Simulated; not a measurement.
ScRu₃C, space group Pm-3m, a charge-density difference against the sublattices

Program: an electronic-structure code, Python API.

Notebook, run cell by cell (the value of a cell's last expression is shown):

**Cell 1**
```python
import dft
import numpy as np
```

**Cell 2**
```python
FUNCTIONAL = "lda"
FILLING = "Fermi-Dirac"
SIGMA = 0.15
ECUT = 460
MESH = (6, 6, 6)
```

**Cell 3**
```python
vectors0 = np.array([
    [4.061307, 0.0, 0.0],
    [0.0, 4.061307, 0.0],
    [0.0, 0.0, 4.061307],
])
sites = [
    ("Sc", [0.0, 0.0, 0.0]),
    ("Ru", [0.0, 0.5, 0.5]),
    ("Ru", [0.5, 0.0, 0.5]),
    ("Ru", [0.5, 0.5, 0.0]),
    ("C", [0.5, 0.5, 0.5]),
]
```

**Cell 4**
```python
def make_crystal(cell):
    crystal = dft.Crystal(lattice=dft.Lattice.of(cell))
    for symbol, position in sites:
        crystal = crystal.atom(symbol, position)
    return crystal

def solve(crystal):
    return (
        crystal.calculation()
        .functional(FUNCTIONAL)
        .occupations(FILLING, width=SIGMA)
        .basis(ECUT, grid_basis="typed")
        .kpoints(*MESH)
        .density()
        .run(threads=1)
    )
```

**Cell 5**
```python
whole = solve(make_crystal(vectors0))
difference = whole.density().channels[0].density_e_per_ang3.copy()
binding = whole.report["free_energy_ev"]
for element in ["Sc", "Ru", "C"]:
    part = dft.Crystal(lattice=dft.Lattice.of(vectors0))
    for symbol, position in sites:
        if symbol == element:
            part = part.atom(symbol, position)
    alone = solve(part)
    difference -= alone.density().channels[0].density_e_per_ang3
    binding -= alone.report["free_energy_ev"]
    print(f"{element} sublattice: {alone.report['n_electrons']:g} electrons, {alone.report['n_iterations']} iterations")
```
Output:
```text
Sc sublattice: 11 electrons, 6 iterations
Ru sublattice: 48 electrons, 6 iterations
C sublattice: 4 electrons, 6 iterations
```

**Cell 6**
```python
voxel = abs(np.linalg.det(vectors0)) / difference.size
print(f"energy of the crystal less its unpolarised sublattices: {binding / len(sites):.4f} eV/atom")
print(f"net charge of the difference {difference.sum() * voxel:.5f} e, charge moved {0.5 * np.abs(difference).sum() * voxel:.3f} e")
print(f"extremes {difference.min():.4f} and {difference.max():.4f} e/A^3")
for (symbol, position) in sites:
    index = tuple(int(round(p * n)) % n for p, n in zip(position, difference.shape))
    print(f"  change of the pseudo-density at the grid point nearest {symbol}: {difference[index]:+.4f} e/A^3")
profile = difference.mean(axis=(0, 1))
print("planar mean along the third vector:", np.round(profile[:: max(len(profile) // 12, 1)], 4))
```
Output:
```text
energy of the crystal less its unpolarised sublattices: -4.0277 eV/atom
net charge of the difference 0.00000 e, charge moved 0.925 e
extremes -0.1621 and 0.2399 e/A^3
  change of the pseudo-density at the grid point nearest Sc: -0.0880 e/A^3
  change of the pseudo-density at the grid point nearest Ru: -0.0437 e/A^3
  change of the pseudo-density at the grid point nearest Ru: -0.0437 e/A^3
  change of the pseudo-density at the grid point nearest Ru: -0.0437 e/A^3
  change of the pseudo-density at the grid point nearest C: +0.2127 e/A^3
planar mean along the third vector: [ 0.0077 -0.0023 -0.0079 -0.003   0.0057  0.007   0.0047 -0.0079 -0.0079
  0.0047  0.007   0.0057 -0.003  -0.0079 -0.0023]
```

For a metal this k-point mesh is coarse: on a finer one energies can move by several to tens of meV an atom and pressures by half a GPa or more, differences at one mesh by less. The fields are valence quantities on the plane-wave grid; their values near the nuclei depend on the potentials. The structure comes from a database of computed cells and needn't be a stable or known phase. Charge moved counts every rearrangement, bonding and polarisation too, and is no transfer between atoms; the bare sublattices are artificial references. Values near the nuclei depend on the potentials. Timing: 5.1 s on 1 thread of Intel(R) Xeon(R) Platinum 8488C (Sapphire Rapids), on a shared host, peak memory 0.44 GiB.
